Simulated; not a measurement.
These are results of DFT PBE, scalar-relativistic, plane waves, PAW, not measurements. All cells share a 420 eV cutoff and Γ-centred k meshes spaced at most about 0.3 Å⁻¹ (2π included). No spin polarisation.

Temperature and zero-point effects are left out.

Two relaxed structures of Cs₂Pt:

A.

```
Cs Pt
1.0
     7.82259    0.00000    0.00000
     0.00000    7.82259    0.00000
     0.00000    0.00000    5.41156
Cs Pt
4 2
Direct
  0.31045 0.31045 0.00000
  0.18955 0.81045 0.50000
  0.68955 0.68955 0.00000
  0.81045 0.18955 0.50000
  0.00000 0.00000 0.00000
  0.50000 0.50000 0.50000
```

B.

```
Cs Pt
1.0
     5.26715    0.00000    0.00000
    -2.63358    4.56149    0.00000
     0.00000    0.00000    6.87479
Cs Pt
2 1
Cartesian
  0.0000 3.0410 4.9571
  2.6336 1.5205 1.9177
  0.0000 0.0000 3.4374
```

Task: Which would you expect to be lower, and how large is the difference?

Result: A is lower, by 17 meV/atom. A has the rutile type, space group P4_2/mnm (No. 136), 55.2 Å³/atom and a gap of 1.23 eV on its mesh; B has the cadmium iodide type, space group P-3m1 (No. 164), 55.1 Å³/atom and a gap of 0.92 eV. Counting all near atoms (those within 1.25 times the shortest distance at each site; a plus sign parts nearer from farther groups), A has Cs 3+1, Pt 6 and B has Cs 3, Pt 6. In A, Cs is surrounded by 3 Pt at 3.42–3.43 Å, 1 Cs at 4.19 Å and 8 Cs at 4.85 Å; around Pt lie 6 Cs at 3.42–3.43 Å. In B, Cs is surrounded by 3 Pt at 3.40 Å, 3 Cs at 4.30 Å, 3 Cs at 4.89 Å and 6 Cs at 5.27 Å; Pt has 6 Cs at 3.40 Å. Both come from invented guesses. Shaken at random and relaxed again, B came back. Checks on B: phonons real on a 2×2×1 q mesh, imaginary between its points (to 13i cm⁻¹, which can come from the interpolation).

These runs have no spin–orbit coupling, which can matter for Pt. Kohn–Sham gaps at this level usually fall short of measured ones. Cells without such a test can be saddle points.
